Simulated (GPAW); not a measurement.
# Al (Fm-3m) in GPAW: equation of state with r2SCAN

Aim: the equation of state of Al with r2SCAN.

Program: GPAW 26.7.0. These are calculated values, not measurements. Logs are shortened: lines on timing, memory, paths and dates and some standing lists are left out, and cuts for length are marked. The log counts tension as positive stress, the text compression.

## Step 1: Starting point

It takes space group Fm-3m (No. 225, cubic). Conventional cell: a = 4.050 Å, b = 4.050 Å, c = 4.050 Å, α = 90.00°, β = 90.00°, γ = 90.00°. Al (site symmetry m-3m) is surrounded by 12 Al at 2.86 Å.

## Step 2: Equation of state, r2SCAN

Contents of run.py:

```python
from ase import Atoms
from ase.eos import EquationOfState
from ase.io import Trajectory
from ase.units import GPa
from gpaw import GPAW, PW

atoms = Atoms(['Al'],
              cell=[[0.0, 2.024805, 2.024805],
                    [2.024805, 0.0, 2.024805],
                    [2.024805, 2.024805, 0.0]],
              scaled_positions=[[0.0, 0.0, 0.0]],
              pbc=True)

traj = Trajectory('eos.traj', 'w')
volumes, energies = [], []
for x in [0.94, 0.96, 0.98, 1.0, 1.02, 1.04, 1.06]:
    a = atoms.copy()
    a.set_cell(atoms.cell * x**(1 / 3), scale_atoms=True)
    calc = GPAW(mode=PW(600),
                xc='MGGA_X_R2SCAN+MGGA_C_R2SCAN',
                kpts={'size': (11, 11, 11), 'gamma': True},
                occupations={'name': 'fermi-dirac', 'width': 0.05},
                nbands=7,
                convergence={'density': 1e-05, 'energy': 1e-05},
                maxiter=150,
                txt=f'eos-{x:.2f}.txt')
    a.calc = calc
    energies.append(a.get_potential_energy(force_consistent=True))
    volumes.append(a.get_volume())
    p = -a.get_stress()[:3].mean() / GPa
    calc.write(f'eos-{x:.2f}.gpw')
    traj.write(a)
    print(f'{x:.2f} {volumes[-1]:10.4f} A^3 {energies[-1]:14.6f} eV {p:9.3f} GPa', flush=True)

v0, e0, B = EquationOfState(volumes, energies, eos='birchmurnaghan').fit()
print(f'V0 = {v0:.4f} A^3, E0 = {e0:.6f} eV, B0 = {B / GPa:.2f} GPa')
```

Potentials or basis: GPAW PAW data sets (gpaw-data 1.2.1), pw.

Started as:

```
OMP_NUM_THREADS=1 python run.py
```

The program printed:

```text
__  _  _
 | _ |_)|_||  |
 |__||  | ||/\| - 26.7.0

Input parameters:
  mode=PW(ecut=600.0),
  convergence={'density': 1e-05, 'energy': 1e-05},
  kpts=MonkhorstPack(size=(11, 11, 11), gamma=True),
  maxiter=150,
  nbands=7,
  occupations=Occupations(name='fermi-dirac', width=0.05),
  xc=XC(name='MGGA_X_R2SCAN+MGGA_C_R2SCAN')

Diagonalizing LCAO Hamiltonian
Converting LCAO to pw mode

       Al

Atoms  # Å, Bohr magnetons
|   | symbol |        x |        y |        z |    initial magnetic moments |
|---|--------|----------|----------|----------|-----------------------------|
| 0 |     Al | 0.000000 | 0.000000 | 0.000000 | ( 0.0000,  0.0000,  0.0000) |

Unit cell  # Å
| periodic |        x |        y |        z |  lengths |    angles |
|----------|----------|----------|----------|----------|-----------|
|      yes | 0.000000 | 1.983471 | 1.983471 | 2.805051 | 60.000000 |
|      yes | 1.983471 | 0.000000 | 1.983471 | 2.805051 | 60.000000 |
|      yes | 1.983471 | 1.983471 | 0.000000 | 2.805051 | 60.000000 |

Number of symmetries: 48
Symmetry operations  # r_c * U_cc + t_c -> r_c
|    | kind |            matrix            |
|----|------|------------------------------|
|  0 |  σ   |  1, 0, 0,  1, 0,-1,  1,-1, 0 |
|  1 |  C2  |  1, 0, 0,  1,-1, 0,  1, 0,-1 |
|  2 |  E   |  1, 0, 0,  0, 1, 0,  0, 0, 1 |
|  3 |  σ   |  1, 0, 0,  0, 0, 1,  0, 1, 0 |
|  4 |  C4  |  1, 0,-1,  1, 0, 0,  1,-1, 0 |
|  5 |  S6  |  1, 0,-1,  1,-1, 0,  1, 0, 0 |
|  6 |  σ   |  1, 0,-1,  0, 1,-1,  0, 0,-1 |
|  7 |  C3  |  1, 0,-1,  0, 0,-1,  0, 1,-1 |
|  8 |  S6  |  1,-1, 0,  1, 0, 0,  1, 0,-1 |
|  9 |  C4  |  1,-1, 0,  1, 0,-1,  1, 0, 0 |
| 10 |  C3  |  1,-1, 0,  0,-1, 1,  0,-1, 0 |
| 11 |  σ   |  1,-1, 0,  0,-1, 0,  0,-1, 1 |
| 12 |  σ   |  0, 1, 0,  1, 0, 0,  0, 0, 1 |
| 13 |  C4  |  0, 1, 0,  0, 1,-1, -1, 1, 0 |
| 14 |  C3  |  0, 1, 0,  0, 0, 1,  1, 0, 0 |
| 15 |  S6  |  0, 1, 0, -1, 1, 0,  0, 1,-1 |
| 16 |  C2  |  0, 1,-1,  1, 0,-1,  0, 0,-1 |
| 17 |  σ   |  0, 1,-1,  0, 1, 0, -1, 1, 0 |
| 18 |  S4  |  0, 1,-1,  0, 0,-1,  1, 0,-1 |
| 19 |  C4  |  0, 1,-1, -1, 1, 0,  0, 1, 0 |
| 20 |  C3  |  0, 0, 1,  1, 0, 0,  0, 1, 0 |
| 21 |  σ   |  0, 0, 1,  0, 1, 0,  1, 0, 0 |
| 22 |  S6  |  0, 0, 1,  0,-1, 1, -1, 0, 1 |
| 23 |  C4  |  0, 0, 1, -1, 0, 1,  0,-1, 1 |
| 24 |  S4  |  0, 0,-1,  1, 0,-1,  0, 1,-1 |
| 25 |  C3  |  0, 0,-1,  0, 1,-1,  1, 0,-1 |
| 26 |  C2  |  0, 0,-1,  0,-1, 0, -1, 0, 0 |
| 27 |  S6  |  0, 0,-1, -1, 0, 0,  0,-1, 0 |
| 28 |  S4  |  0,-1, 1,  1,-1, 0,  0,-1, 0 |
| 29 |  C4  |  0,-1, 1,  0, 0, 1, -1, 0, 1 |
| 30 |  C2  |  0,-1, 1,  0,-1, 0,  1,-1, 0 |
| 31 |  σ   |  0,-1, 1, -1, 0, 1,  0, 0, 1 |
| 32 |  C3  |  0,-1, 0,  1,-1, 0,  0,-1, 1 |
| 33 |  S6  |  0,-1, 0,  0, 0,-1, -1, 0, 0 |
| 34 |  S4  |  0,-1, 0,  0,-1, 1,  1,-1, 0 |
| 35 |  C2  |  0,-1, 0, -1, 0, 0,  0, 0,-1 |
| 36 |  C2  | -1, 1, 0,  0, 1, 0,  0, 1,-1 |
| 37 |  S6  | -1, 1, 0,  0, 1,-1,  0, 1, 0 |
| 38 |  S4  | -1, 1, 0, -1, 0, 1, -1, 0, 0 |
| 39 |  C3  | -1, 1, 0, -1, 0, 0, -1, 0, 1 |
| 40 |  S6  | -1, 0, 1,  0, 0, 1,  0,-1, 1 |
| 41 |  C2  | -1, 0, 1,  0,-1, 1,  0, 0, 1 |
| 42 |  C3  | -1, 0, 1, -1, 1, 0, -1, 0, 0 |
| 43 |  S4  | -1, 0, 1, -1, 0, 0, -1, 1, 0 |
| 44 |  C2  | -1, 0, 0,  0, 0,-1,  0,-1, 0 |
| 45 |  i   | -1, 0, 0,  0,-1, 0,  0, 0,-1 |
| 46 |  σ   | -1, 0, 0, -1, 1, 0, -1, 0, 1 |
| 47 |  C2  | -1, 0, 0, -1, 0, 1, -1, 1, 0 |

BZ-sampling:
  Number of BZ points: 1331
  Number of IBZ points: 56

  Monkhorst-Pack size: [11, 11, 11]
  Monkhorst-Pack shift: [0, 0, 0]

K-points  # in reciprocal-cell coordinates
|     |                                coordinates |     weight |
|-----|--------------------------------------------|------------|
|   0 | (  0.00000000,   0.00000000,   0.00000000) | 0.00075131 |
|   1 | (  0.09090909,   0.09090909,   0.00000000) | 0.00450789 |
|   2 | (  0.09090909,   0.09090909,   0.09090909) | 0.00601052 |
|   3 | (  0.18181818,   0.09090909,   0.09090909) | 0.00901578 |
|   4 | (  0.18181818,   0.18181818,   0.00000000) | 0.00450789 |
|   5 | (  0.18181818,   0.18181818,   0.09090909) | 0.01803156 |
|   6 | (  0.18181818,   0.18181818,   0.18181818) | 0.00601052 |
|   7 | (  0.27272727,   0.18181818,   0.09090909) | 0.01803156 |
|   8 | (  0.27272727,   0.18181818,   0.18181818) | 0.01803156 |
|   9 | (  0.27272727,   0.27272727,   0.00000000) | 0.00450789 |
| ... |                                            |            |
|  55 | (  0.45454545,   0.45454545,   0.45454545) | 0.00601052 |

Plane wave coefficients: 534
Cutoff: 600.0 eV

Spin-components: 1 (collinear spins)
Bands:           7
Projectors:      5
Spin-degeneracy: 2
Datatype:        complex128

Parallelization:
  kpt:    1
  domain: 1
  band:   1

Density:
  Valence electrons: 3.0
  Components: 1
  Grid points: [16 16 16]
  Charge: 0.0  # |e|

Potential:
  Grid points: [16 16 16]

species:
  Al:
    name:    Aluminium
    Z:       13.0
    valence: 3
    core:    10
    charge:  0.0  # [|e|]
    compensation charges:
      type: gauss
      rc: 0.34  # [Å]
      lmax: 2
    cutoffs:
      filter: 1.91  # [Å]
      core: 2.36  # [Å]
    projectors
    | kind |    occ | energy [eV] | rcut [Å] |
    |------|--------|-------------|----------|
    |   3s |  2.000 |      -7.753 |    1.085 |
    |   3p |  1.000 |      -2.712 |    1.085 |
    |    s |        |      19.459 |    1.085 |
    |    p |        |      24.499 |    1.085 |
    |    d |        |       0.000 |    1.085 |

    Using partial waves for Al as LCAO basis

Reference energy: -6603.423265  # eV

eigensolver:
  PPCG
  Converge bands: occupied
  niter=2

density mixing:
  MSR1-Mixer
  Pratt-step length: 0.05
  Maximum mixing coefficient: 0.75
  Old densities: 10
  SVD Regularization: 0.005
  Good broyden scale: 1.0
  Trust region scale: 1.0
  Backstep threshold: 4.0
  History deletion threshold: 6.0
  Fourier metric: weight=20.0, sigma=0.015

occupation numbers:
  Fermi-Dirac:
    width: 0.0500  # eV

poisson solver:
  ecut: 4800.0  # eV

xc functional:
  name: MGGA_X_R2SCAN+MGGA_C_R2SCAN with 2 nearest neighbor stencil

convergence criteria:
- Maximum integral of absolute [dens]ity change: 1e-05 electrons / valence electron
- Maximum [total energy] change in last 3 cyles: 1e-05 eV / valence electron
- Maximum integral of absolute [eigenst]ate change: 4e-08 eV^2 / valence electron
maximum number of iterations: 150

SCF iterations
|iter     | |      energy | eigst |  dens |
|---------|-|-------------|-------|-------|
|iter:   1| |   -6.777522 | -0.09 |       |
|iter:   2| |   -6.643663 | -2.42 | -1.00 |
|iter:   3| |-2897.175525 | +3.33 | -0.97 |
|iter:   4| |   -6.100400 | +2.50 | +1.33 |
|iter:   5| |   -6.643815 | -0.85 | -1.74 |
|iter:   6| |   -6.643652 | -3.71 | -1.85 |
|iter:   7| |   -6.643398 | -3.73 | -2.03 |
|iter:   8| |   -6.643403 | -5.94 | -2.46 |
|iter:   9| |   -6.643407c| -6.42 | -3.21 |
|iter:  10| |   -6.643409c| -6.57 | -3.43 |
|iter:  11| |   -6.643409c| -7.53c| -3.89 |
|iter:  12| |   -6.643409c| -8.31c| -4.31 |
|iter:  13| |   -6.643409c| -7.98c| -4.79 |
|iter:  14| |   -6.643409c| -9.02c| -5.82c|

Converged in 14 steps
Energy contributions relative to reference atoms: (reference = -6603.423265)

Energy contributions:
  Kinetic:           2.738225
  Coulomb:          -0.504650
  Zero:             -0.014375
  External:          0.000000
  Xc:               -8.860806
  Entropy:          -0.003604
  Spinorbit:         0.000000
  ----------------------------
  Free energy:      -6.645211
  Extrapolated:     -6.643409

dipole moment: (-6.782213, -6.782213, -6.782213)  # |e|*Ang

Fermi level: 7.722
Eigenvalues  # (at kpt = [0.000, 0.000, 0.000])
| band index |      eig [eV] | occ [0-2] |
|------------|---------------|-----------|
|          0 |        -4.535 |     2.000 |
|          1 |        21.449 |     0.000 |
|          2 |        21.449 |     0.000 |
|          3 |        21.449 |     0.000 |
|          4 |        23.732 |     0.000 |
|          5 |        23.732 |     0.000 |
|          6 |        23.732 |     0.000 |

No gap
No difference between direct/indirect transitions

Stress tensor  # eV/Ang^3
|         x |         y |         z |
|-----------|-----------|-----------|
| -0.013533 | -0.000000 |  0.000000 |
| -0.000000 | -0.013533 |  0.000000 |
|  0.000000 |  0.000000 | -0.013533 |

# Writing to eos-0.94.gpw (mode='')
```

Wall time 2.1 min (1 thread of Arm Neoverse V2, shared host); peak memory 0.35 GiB.

Results:

* Equilibrium volume: 15.97 Å³/atom (rough: see the caveat)
* Bulk modulus: 91 GPa (rough)

Energy against volume, from the lowest point:
```tsv
volume (Å³/atom)	energy (meV/atom)
15.607	2.38
15.939	0.00
16.271	1.60
16.603	6.75
16.935	15.08
17.267	26.29
17.599	40.05
```

Caveat: the PAW data sets were made with another functional, which shifts forces and pressure a little.
